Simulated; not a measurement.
# Trial structures of AlNi: starts and ends

The calculation used DFT PBE, scalar-relativistic, plane waves, PAW. Settings: cutoff 420 eV, Γ-centred meshes spaced at most about 0.3 Å⁻¹, and about 0.25 Å⁻¹ or finer for metals (2π included), Gaussian smearing. No spin polarisation in the final relaxations.

Each guess was relaxed in cell and atoms at zero pressure, within the symmetry of its start. Temperature and zero-point effects are left out. Coordination counts all near atoms (those within 1.25 times the shortest distance at each site; a plus sign parts nearer from farther groups).

```
guess                   made from  start group  V start (Å³/atom)                 end group  V end (Å³/atom)  coordination at the end  gap on mesh (eV)  E over the lowest end (meV/atom)
    1    a Materials Project cell         Cmmm               11.7  Pm-3m (caesium chloride)             12.1           Al 8+6, Ni 8+6                 0                                 0
    2                     WN type        Fm-3m               10.4                         ?                ?                        ?                 ?                                 ?
    3  a cell as deposited in COD        Pm-3m               12.0  Pm-3m (caesium chloride)             12.1           Al 8+6, Ni 8+6                 0                                 0
    4                 random cell       P4/mmm               12.4                    P4/mmm             15.5           Al 2+4, Ni 2+4                 0                              1111
    5                     WC type        P-6m2               10.4                     P-6m2             12.6           Al 6+6, Ni 6+6                 0                               186
```

Guess 2 as it starts:

```
CELL_PARAMETERS angstrom
0.00000 2.18205 2.18205
2.18205 0.00000 2.18205
2.18205 2.18205 0.00000
ATOMIC_POSITIONS crystal
Al 0.50000 0.50000 0.50000
Ni 0.00000 0.00000 0.00000
```

Problem. Predict the end of this guess and its energy over the lowest end.

Solution. It ends in the rock salt type, space group Fm-3m (No. 225), with a = 4.858 Å, 14.3 Å³/atom and no gap. It lies 0.63 eV/atom over the lowest end, above guess 5 and below guess 4. Counting all near atoms, this end has Al 6, Ni 6 and the lowest (guess 1) has Al 8+6, Ni 8+6.

```
Al Ni
1.0
     0.00000    2.42904    2.42904
     2.42904    0.00000    2.42904
     2.42904    2.42904    0.00000
Al Ni
1 1
Direct
  0.50000 0.50000 0.50000
  0.00000 0.00000 0.00000
```

The zero of energy is the elements' standard structures at the same level; no fitted shifts are applied.

Problem. Is the lowest end bound against the elements?

Solution. Yes: its formation energy is −0.65 eV/atom. It lies below the elements, which doesn't yet make it stable against other compounds or structures.

For metals, differences of a few meV/atom aren't resolved. Trial moments died out on the coarse mesh in Pm-3m, P-6m2, Fm-3m and P4/mmm; another magnetic start might hold. Cells relaxed within their symmetry can be saddle points. Some types were kept out of the candidates beforehand, so the set may lack a known form.

Two different starts reach the caesium chloride structure, the well-known form of ordered AlNi, and the other ends lie far enough above it that their order is not in doubt. Energy rises with volume through all the distinct ends, from 12.1 to 15.5 Å³/atom, as expected for a metallic compound that gains from dense packing. The caesium chloride type combines eight close unlike neighbours with a nearby second shell, favouring both Ni d–Al sp hybridisation and delocalised metallic bonding. Rock salt keeps unlike nearest neighbours but has a more open framework, which suits ionic or directional bonding better than this electron-rich metal pair. Its penalty of 0.63 eV/atom almost cancels the formation energy of −0.65 eV/atom, so alternation of Al and Ni alone doesn't secure strong binding. The P4/mmm end is even unbound against the elements. The total energies don't separate the contributions of packing, hybridisation and charge transfer, so their relative weights remain an inference.

Wall time of the runs with 2 atoms in the input, where recorded: PBE single point (5 runs), 2.7 to 5.8 s each; PBE cell relaxation (5 runs), 14 s to 1.8 min each. They ran on one thread of Intel Xeon at 2.7 GHz. Launch command: `dft run input.yaml --threads 1 --pin off --max-ram 2560MiB --backend cpu --events-out ev --progress --plain --runs-dir out`. Each time covers all that its run computed. The hosts were shared, so the times are rough. The program was a development build.
